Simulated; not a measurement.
# HfRh₃ under compression and expansion

```
Hf Rh
1.0
     3.91100    0.00000    0.00000
     0.00000    3.91100    0.00000
     0.00000    0.00000    3.91100
Hf Rh
1 3
Direct
  0.00000 0.00000 0.00000
  0.00000 0.50000 0.50000
  0.50000 0.00000 0.50000
  0.50000 0.50000 0.00000
```

The geometry is COD entry 1537856, unchecked; take it as a test cell.

Spin polarisation is left out, and whether a magnetic state lies lower isn't shown here.

Spin–orbit coupling is left out, though it moves levels of the heavy atoms by tenths of an eV or more.

Levels of theory: DFT, PBEsol, all-electron LAPW, scalar-relativistic; DFT, PBEsol, PAW with the program's default frozen-core files, scalar-relativistic.

For LAPW: a Γ-centred 9×9×9 k mesh, Fermi–Dirac smearing of 0.05 eV, basis error target 0.5 meV/atom, no spin polarisation. PAW takes a cutoff of 420 eV at this cell (files made with PBE, cores remade for this functional). The runs share mesh, smearing and spin set-up. Plane-wave (PAW) pressures include the program's estimate of the Pulay term.

The cell above is scaled evenly, with fractional coordinates and shape held.

Estimate the equilibrium volume and bulk modulus that LAPW (all electrons) gives for this fixed shape.

V0 = 14.77 Å³/atom, B0 = 246 GPa, B0′ = 4.7, from a third-order Birch–Murnaghan fit to these pressures:
| V/V(cell) | V (Å³/atom) | P, LAPW (GPa) | P, PAW (GPa) | free energy over the lowest listed, PAW (meV/atom) |
| --- | --- | --- | --- | --- |
| 0.9400 | 14.058 | 13.62 | 13.60 | 28.7 |
| 0.9600 | 14.357 | 7.43 | 7.41 | 9.2 |
| 0.9800 | 14.656 | 1.92 | 1.90 | 0.6 |
| 0.9900 | 14.806 | -0.60 | -0.62 | 0.0 |
| 1.0000 | 14.956 | -2.99 | -3.00 | 1.7 |
| 1.0100 | 15.105 | -5.24 | -5.25 | 5.6 |
| 1.0200 | 15.255 | -7.36 | -7.37 | 11.5 |
| 1.0400 | 15.554 | -11.25 | -11.26 | 28.9 |
| 1.0600 | 15.853 | -14.71 | -14.72 | 53.3 |

PAW's V0 lies -0.01 % from the all-electron value and its B0 0.0 %. Symmetry fixes shape and coordinates here, so this is the relaxed modulus.

Run times: 18 timed runs behind this (inputs of 4 atoms) took 7.2 s to 3.6 min of wall time each (median 66 s), on one thread of Arm Neoverse V1 or Arm Neoverse V2. Launch command: `dft run input.yaml --threads 1 --pin off --max-ram 4096MiB --backend cpu --events-out ev --progress --plain --runs-dir out`. The hosts were shared, and the program was a development build.
